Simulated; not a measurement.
All cells below were computed with r2SCAN (plane-wave PAW, no spin polarisation, atoms fixed as given).

Task: Which of them gave these results: gap on the mesh 2.85 eV, pressure 4.1 GPa, largest force 0.23 eV/Å, largest positive Bader charge +2.29 e?
A.
SiHg2Ir2 (500 eV, 6×6×4 mesh on the cell that ran, as a rule the primitive one, fermi-dirac 0.1 eV)
Space group C2/c (No. 15). a = 9.689 Å, b = 5.845 Å, c = 7.326 Å, α = 90.00°, β = 100.21°, γ = 90.00°
| atom | site | symmetry | x | y | z |
| --- | --- | --- | --- | --- | --- |
| Si | 4e | 2 | 0.5000 | 0.0665 | 0.2500 |
| Hg | 8f | 1 | 0.8536 | 0.8710 | 0.8596 |
| Ir | 8f | 1 | 0.6317 | 0.1411 | 0.0100 |
B.
Ta3Au (500 eV, 7×7×7 mesh on the cell that ran, as a rule the primitive one, fermi-dirac 0.1 eV)
Space group Pm-3n (No. 223). a = 5.236 Å, b = 5.236 Å, c = 5.236 Å, α = 90.00°, β = 90.00°, γ = 90.00°
```tsv
atom	site	symmetry	x	y	z
Ta	6c	-4m.2	0.2500	0.0000	0.5000
Au	2a	m-3.	0.0000	0.0000	0.0000
```
C.
BaTiO3 (500 eV, 6×6×6 mesh on the cell that ran, as a rule the primitive one, fermi-dirac 0.1 eV)
```cif
data_structure
_symmetry_space_group_name_H-M 'R3m:H'
_symmetry_Int_Tables_number 160
_cell_length_a 5.6340
_cell_length_b 5.6340
_cell_length_c 6.9286
_cell_angle_alpha 90.000
_cell_angle_beta 90.000
_cell_angle_gamma 120.000
_cell_volume 190.47
loop_
_atom_site_label
_atom_site_type_symbol
_atom_site_symmetry_multiplicity
_atom_site_Wyckoff_symbol
_atom_site_fract_x
_atom_site_fract_y
_atom_site_fract_z
_atom_site_occupancy
Ba1 Ba 3 a 0.00000 0.00000 0.00000 1
Ti1 Ti 3 a 0.33333 0.66667 0.15137 1
O1 O 9 b 0.49683 0.99367 0.01197 1
```

Result: C. The others gave Ta3Au: no gap, -3.2 GPa; SiHg2Ir2: no gap, -12.6 GPa.

Origins: Ta3Au, a database entry at a rescaled volume; BaTiO3, a database entry at a rescaled volume; SiHg2Ir2, a known structure type with other elements, at an estimated volume. Caveats for one or more cells: many states at the Fermi level without spin polarisation, so a magnetic state may lie lower.

Cost: 3 timed runs behind this (inputs of 8 to 10 atoms) needed 2.2 to 4.1 min of wall time each, on one thread (processor not recorded). The program was a development build.
